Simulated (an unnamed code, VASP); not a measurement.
Two plane-wave programs on SrTe

File INCAR:

```
SYSTEM = SrTe
  PREC = Accurate
  ENCUT = 520
  EDIFF = 1E-6
  ISMEAR = 0
  SIGMA = 0.05
  LREAL = .False.
  LASPH = .True.
  NELM = 100
  ALGO = Normal
  ISIF = 2
  LWAVE = .False.
  LCHARG = .False.
  GGA = PE
  NBANDS = 15
```

The input KPOINTS:

```
regular mesh
0
Gamma
  8 8 8
  0 0 0
```

The input POSCAR:

```
SrTe
1.0
    4.0879160000      0.0000000000      0.0000000000
    0.0000000000      4.0879160000      0.0000000000
    0.0000000000      0.0000000000      4.0879160000
Sr Te
1 1
Direct
    0.0000000000      0.0000000000      0.0000000000
    0.4755376578      0.5000000000      0.5000000000
```

Input for the unnamed code:

```yaml
crystal:
  lattice:
    - [4.087916, 0.0, 0.0]
    - [0.0, 4.087916, 0.0]
    - [0.0, 0.0, 4.087916]
  atoms:
    - { symbol: Sr, position: [0.0, 0.0, 0.0] }
    - { symbol: Te, position: [0.4755376578, 0.5, 0.5] }
basis:
  ecutwfc: 420
kpoints:
  mp_grid: { grid: [8, 8, 8] }
hamiltonian:
  xc: pbe
scf:
  occupations: { method: gaussian, width: 0.05 }
output:
  forces: true
  stress: true
  eigenvalues: true
```

Alike in both runs: task single point; functional PBE; k mesh 8 × 8 × 8; occupations gaussian, width 0.05 eV; no spin polarisation.

|  | VASP | unnamed code |
| --- | --- | --- |
| version | VASP 6.6.1 | unnamed code |
| potentials or method | VASP PAW PBE potentials, release 64 (Sr_sv, Te) | scalar-relativistic, plane waves, PAW |
| plane-wave cutoff (eV) | 520 | 420 |
| valence electrons in the cell | 16 | 26 |

```csv
,VASP,unnamed code,unnamed code less VASP
gap on the k mesh at the Fermi level (eV),0.48,0.50,+0.018
least direct gap on the mesh (eV),0.48,0.50,+0.018
pressure (GPa),0.1,0.0,-0.13
rms of the force components (eV/Å),0.055,0.053,-0.0013
```

Atom by atom the forces differ by 0.001 eV/Å (rms over components). The two sets of potentials don't hold the same shells in valence.

Caveats: spin-orbit coupling is left out, which moves the levels of the heavy elements. A k mesh can miss the band edges.
